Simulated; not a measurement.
## BW2: pressure and energy above given cell against volume ratio

Results calculated with an electronic-structure code, not measured. Plane-wave density functional theory, PAW datasets, Gaussian smearing 0.05 eV: equation of state, the given cell scaled in volume with shape and atoms relaxed at each volume.

The cell before it is scaled or strained (space group I4/mcm, No. 140):
```
CELL_PARAMETERS angstrom
-2.79130 2.79130 2.39370
2.79130 -2.79130 2.39370
2.79130 2.79130 -2.39370
ATOMIC_POSITIONS crystal
B 0.25000 0.25000 0.00000
B 0.75000 0.75000 0.00000
W 0.67060 0.17060 0.84110
W 0.17060 0.32940 0.50000
W 0.32940 0.82940 0.15890
W 0.82940 0.67060 0.50000
```

Settings of every row: paw set soft_2; functional PBE; spin treatment none; moment partition spheres; spin axis none; wave cutoff 420 eV; k mesh 8x8x8; symmetry use detected.

Atom hubbard u: 0 on all atoms.

Limits: no spin-orbit coupling, which can matter with elements this heavy.

```csv
row,volume ratio,V (Å³/atom),pressure (GPa),energy above given cell (meV per atom)
1,0.945,11.75,20.86,42.5
2,0.96,11.936,14.589,21.92
3,0.98,12.185,6.928,5.3
4,1,12.433,0.008,0
5,1.02,12.682,-6.234,4.9
6,1.04,12.931,-11.859,18.99
7,1.07,13.304,-19.267,55.43
8,1.1,13.677,?,?
```

Question: what pressure and energy above given cell should row 8 give?

Worked fit of pressure. Take u = (V_r/V)^(2/3) − 1 with V_r = 12.433 Å³ an atom, which is twice the finite (Eulerian) strain; such expansions in the strain, on which the Birch-Murnaghan equation of state is built, carry the rest volume and the bulk modulus. The shown rows have u = 0.03839, 0.02757, 0.01352, 0, -0.01313, -0.02584, -0.04414. Least squares give pressure = 0.0196 + 493.405 × u + 1283.1 × u² GPa; a straight line predicts inner rows, each left out in turn, worse (root mean square 0.77 against 0.013 GPa). The rows lie off it by 0.008, -0.009, 0.003, -0.012, 0.004, 0.014, -0.008 (root mean square 0.0091 GPa). The pressure vanishes at u = -0.0000, or V = 12.43 Å³ an atom, and there the bulk modulus with shape and atoms relaxed is B = −V dP/dV = (2/3)(1 + u) dP/du = 329 GPa. The withheld row has u = -0.0616, so the fit gives 0.0196 + 493.405 × (-0.0616) + 1283.1 × (-0.0616)² = -25.505 GPa.

The calculation gave -25.585 GPa. The fit lies 0.080 GPa (0.17 % of the column's range) above it; its largest miss of a shown row is 0.014 GPa. This row lies beyond the range of the fit.

Worked fit of energy above given cell. Take u = (V_r/V)^(2/3) − 1 with V_r = 12.433 Å³ an atom, which is twice the finite (Eulerian) strain; such expansions in the strain, on which the Birch-Murnaghan equation of state is built, carry the rest volume and the bulk modulus. The shown rows have u = 0.03839, 0.02757, 0.01352, 0, -0.01313, -0.02584, -0.04414. Least squares give energy above given cell = 0.006 + 3.42 × u + 28640.8 × u² + 2651 × u³ meV per atom; a parabola predicts inner rows, each left out in turn, worse (root mean square 0.052 against 0.011 meV per atom). The rows lie off it by 0.00, -0.01, 0.01, -0.01, 0.01, -0.01, 0.00. Its lowest point lies at u = -0.0001, or V = 12.43 Å³ an atom, and the curvature there gives the bulk modulus with shape and atoms relaxed, B = (4/9)(1 + u)² E″(u)/V = 328 GPa. The withheld row has u = -0.0616, so the fit gives 0.006 + 3.42 × (-0.0616) + 28640.8 × (-0.0616)² + 2651 × (-0.0616)³ = 107.85 meV per atom.

The calculation gave 107.82 meV per atom. The fit lies 0.03 meV per atom (0.028 % of the column's range) above it; its largest miss of a shown row is 0.01 meV per atom. This row lies beyond the range of the fit.

Wall time of the runs with 6 atoms in the input, where recorded: PBE fixed-volume relaxation (7 runs), 9.6 to 12 s each; PBE single point, 28 s. They ran on 4 threads of Arm Neoverse V2. Launch command: `dft run input.yaml --threads 4 --pin off --max-ram 7168MiB --backend cpu --events-out ev --progress --plain --runs-dir out`. Each time covers all that its run computed. The hosts were shared with other jobs. The program was a development build.
